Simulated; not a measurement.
**Collinear states of HfFe₂**

All numbers below come from DFT PBE, scalar-relativistic, plane waves, PAW.

```yaml
crystal:
  lattice:
    - [0.00000, 3.50941, 3.50941]
    - [3.50941, 0.00000, 3.50941]
    - [3.50941, 3.50941, 0.00000]
  atoms:
    - { symbol: Hf, position: [0.00000, 0.00000, 0.00000] }
    - { symbol: Hf, position: [0.25000, 0.25000, 0.25000] }
    - { symbol: Fe, position: [0.62500, 0.62500, 0.62500] }
    - { symbol: Fe, position: [0.12500, 0.62500, 0.62500] }
    - { symbol: Fe, position: [0.62500, 0.12500, 0.62500] }
    - { symbol: Fe, position: [0.62500, 0.62500, 0.12500] }
```

```
plane-wave cutoff                               : 420 eV
Γ-centred k-mesh                                : 10×10×10
occupation rule                                 : Gaussian smearing, 0.1 eV
list of starting moments (μB, in atom order)    : 1 1 4 4 4 4
check for lower electronic states after the SCF : off
```

All runs keep this geometry, which isn't relaxed for the lowest state (largest force there 0.000 eV/Å, pressure -1.9 GPa; forces reach 0.08 eV/Å in another state) and needn't be a stable compound; relaxing each order would shift the differences by some 40 meV/atom, going by the pressures and a bulk modulus of about 150 GPa. Signs run over the atoms with starting moments. The large starts are 2.5 2.5 5 5 5 5 μB. The small starts are 0.5 0.5 0.5 0.5 0.5 0.5 μB. Spin–orbit coupling is left out, which for heavy magnetic ions can matter as much as these differences. Site moments are spin moments in atom-centred spheres that scale with the neighbour distance. The states are those that the runs reached from these starts; a lower one can exist.

Problem. Starts tried: no spin; ferromagnetic; large parallel starting moments; antiferromagnetic in the cell, signs +-++--; ferrimagnetic in the cell, signs ++++--; ferrimagnetic in the cell, signs +++---; small parallel starting moments. Which state comes out lowest, and what are the moments?

Solution. The lowest state is ferromagnetic, reached from the start “ferromagnetic” and the start “large parallel starting moments” and the start “small parallel starting moments”, with site moments (μB) Hf -0.33 (×2), Fe +1.94 (×4).

| start | ends | energy above lowest (meV/atom) | site moments (μB) | gap on mesh (eV) | P (GPa) |
| --- | --- | --- | --- | --- | --- |
| no spin | non-magnetic | 150 | none over 0.05 | metal | -11.0 |
| ferromagnetic | ferromagnetic | 0.00 | Hf -0.33 (×2), Fe +1.94 (×4) | metal | -1.9 |
| large parallel starting moments | ferromagnetic | 0.00 | Hf -0.33 (×2), Fe +1.94 (×4) | metal | -1.9 |
| antiferromagnetic in the cell, signs +-++-- | antiferromagnetic | 117 | Fe +1.13 (×2), Fe -1.13 (×2) | metal | -7.6 |
| ferrimagnetic in the cell, signs ++++-- | antiferromagnetic | 117 | Fe +1.13 (×2), Fe -1.13 (×2) | metal | -7.6 |
| ferrimagnetic in the cell, signs +++--- | ferrimagnetic | 106 | Hf +0.14 (×2), Fe +1.16, Fe -1.29 (×3) | metal | -6.9 |
| small parallel starting moments | ferromagnetic | 0.00 | Hf -0.33 (×2), Fe +1.94 (×4) | metal | -1.9 |

Cost: 7 runs of about 35 core-minutes in all, on Arm Neoverse V1 (shared hosts).